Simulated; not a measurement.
# A run on Al3Ni5 that went wrong

The input below was meant for crystalline Al3Ni5, with PBE, plane waves and PAW.

```yaml
crystal:
  lattice:
    - [6.1942401234, -6.992880546, 0.0]
    - [6.1942401234, 6.992880546, 0.0]
    - [0.0, 0.0, 7.0397492143]
  atoms:
    - { symbol: Al, position: [0.5, 0.5, 0.0] }
    - { symbol: Al, position: [0.77873701, 0.22126299, 0.5] }
    - { symbol: Al, position: [0.22126299, 0.77873701, 0.5] }
    - { symbol: Ni, position: [0.0, 0.0, 0.0] }
    - { symbol: Ni, position: [0.0, 0.5, 0.0] }
    - { symbol: Ni, position: [0.5, 0.0, 0.0] }
    - { symbol: Ni, position: [0.27589205, 0.27589205, 0.5] }
    - { symbol: Ni, position: [0.72410795, 0.72410795, 0.5] }
basis:
  ecutwfc: 420
kpoints:
  mp_grid: { grid: [2, 2, 4] }
hamiltonian:
  xc: pbe
scf:
  occupations: { method: gaussian, width: 0.1 }
  max_iter: 62
output:
  forces: true
  stress: true
  eigenvalues: true
```

Command:

```bash
dft run input.yaml --threads 2 --pin off --max-ram 5120MiB --backend cpu --events-out ev --progress --plain --runs-dir out
```

From the log (HF is the Harris–Foulkes energy, dr2 the density residual in eV):

```text
Pseudopotential: Al, paw, valence charge 3, recommended cutoff 420 eV (normal)
Pseudopotential: Ni, paw, valence charge 18, recommended cutoff 420 eV (normal)
Crystal: 8 atoms, lattice volume = 609.862 Å³
Basis set: ecut = 420 eV, 11973 PW (Γ), exchange–correlation on 128×128×96 points (8 copies of the dense FFT grid, shifted against one another)
Bands: 60, of which v1, the nominal top of the filled ones, is band 50 counted from 1 (49 counted from 0)
Symmetry: 8 space group operations
Space group: Cmmm (ITA 65), of the structure as read, at distance tolerance 8.5e-5 Å
k-points: 9 of 16
Initial density: superposition of atomic densities, corrected by the library's trained network
SCF iter   1: HF=-30781.661478 eV  Δρ=5.89e-2  dr2=2.61e1
SCF iter   2: HF=-30781.431110 eV  Δρ=1.29e-1  dr2=9.89e1  recentre
SCF iter   3: HF=-30781.456393 eV  Δρ=4.71e-2  dr2=9.79e0
SCF iter   4: HF=-30781.333810 eV  Δρ=3.95e-2  dr2=9.97e0
   ...
SCF iter  26: HF=-30781.134303 eV  Δρ=6.35e-6  dr2=2.33e-7
SCF iter  27: HF=-30781.134303 eV  Δρ=3.97e-6  dr2=1.14e-7
SCF iter  28: F=-30781.134303 eV  HF=-30781.134303 eV  Δρ=3.53e-6  dr2=8.17e-8
SCF 1 converged in 28 iterations: F = -30781.134303 eV  dr2 = 8.17e-8
SCF converged after 28 iterations
Free energy (F): -30781.134303 eV
E sigma→0 (E₀):  -30780.905507 eV
Entropy (-TS):   -0.457592 eV (-57.199 meV/atom)
Fermi energy:    -0.936992 eV
--- Forces (eV/Å), atoms counted from 1 ---
  atom   1  Al     0.00000000     0.00000000     0.00000000
  atom   2  Al     0.00000000    -0.11258461     0.00000000
  atom   3  Al     0.00000000     0.11258461     0.00000000
  atom   4  Ni    -0.00000000     0.00000000     0.00000000
  atom   5  Ni     0.00000000     0.00000000     0.00000000
  atom   6  Ni    -0.00000000     0.00000000     0.00000000
  atom   7  Ni     0.05668425     0.00000000     0.00000000
  atom   8  Ni    -0.05668425     0.00000000     0.00000000
--- Stress (GPa, compression-positive) ---
       -2.545211       0.000000       0.000000
        0.000000      -2.327440       0.000000
        0.000000       0.000000      -2.498451
  P = ⅓ Tr σ = -2.4570 GPa (-24.570 kbar)
```

Question: The run finished without an error. What is wrong all the same?

Answer: The fault is lattice vectors in bohr read as angstrom. Every length is 1.89 times too long, so the atoms are nearly free. The cure is the vectors in angstrom.

Fix (which also takes the mesh and iteration limit of the reference run):

```diff
 crystal:
   lattice:
-    - [6.1942401234, -6.992880546, 0.0]
-    - [6.1942401234, 6.992880546, 0.0]
-    - [0.0, 0.0, 7.0397492143]
+    - [3.2778494058, -3.7004715487, 0.0]
+    - [3.2778494058, 3.7004715487, 0.0]
+    - [0.0, 0.0, 3.72527337]
 kpoints:
-  mp_grid: { grid: [2, 2, 4] }
+  mp_grid: { grid: [8, 8, 10] }
 scf:
-  max_iter: 62
```

The mended run converges, with a pressure of 6.87 GPa, a largest force of 0.042 eV/Å. The faulty run's energy lay 4.33 eV per atom higher.

The mended run took 59 s on 2 threads of Intel(R) Xeon(R) Processor @ 2.50GHz (Skylake/Cascade Lake), with other jobs on the host, peak memory 0.73 GiB.